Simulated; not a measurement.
**InGaP2: the effect of functional**

InGaP2:

```
CELL_PARAMETERS angstrom
2.04080 1.17826 6.67828
-2.04080 1.17826 6.67828
0.00000 -2.35651 6.67828
ATOMIC_POSITIONS crystal
In 0.49975 0.49975 0.49975
Ga 0.99978 0.99978 0.99978
P 0.37004 0.37004 0.37004
P 0.88043 0.88043 0.88043
```

The cell comes from a database or a generator and needn't be the stable form of this composition.

The cell isn't the ideal one: volume scaled by 1.02.

Alike in all runs:

```yaml
Program: an electronic-structure code
Task: single point
Potentials_or_basis: built-in PAW
k_mesh: 8 × 8 × 8
Occupations: fermi-dirac, width 0.05 eV
Spin: no spin polarisation
```

```tsv
functional	cutoff	gap on the mesh (eV)	pressure (GPa)	largest force (eV/Å)
LDA	420 eV (not typed: the program's choice for these potentials)	?	?	?
PBEsol	420 eV (not typed: the program's choice for these potentials)	0.37	-3.8	0.07
r2SCAN	500 eV (not typed: the program's choice for these potentials)	0.83	-3.2	0.07
```

Q: What does the run with functional LDA give?

A: gap on the mesh 0.26 eV; pressure -5.5 GPa; largest force 0.08 eV/Å.

Caveats: spin-orbit coupling is left out, which moves the levels of the heavy elements; the PAW data sets come from PBE, with cores solved anew for the run's functional, which leaves a small shift of forces and pressure.

A k mesh can miss the band edges.

Wall times with 4 atoms in the input: LDA single point, 7.7 s; PBEsol single point, 7.9 s; r2SCAN single point, 18 s. They ran on one thread of Intel Xeon at 2.3 GHz. Launch command: `dft run input.yaml --threads 1 --pin off --max-ram 3584MiB --backend cpu --events-out ev --progress --plain --runs-dir out`. This isn't a like-for-like benchmark. The hosts were shared with other jobs. The program was a development build.
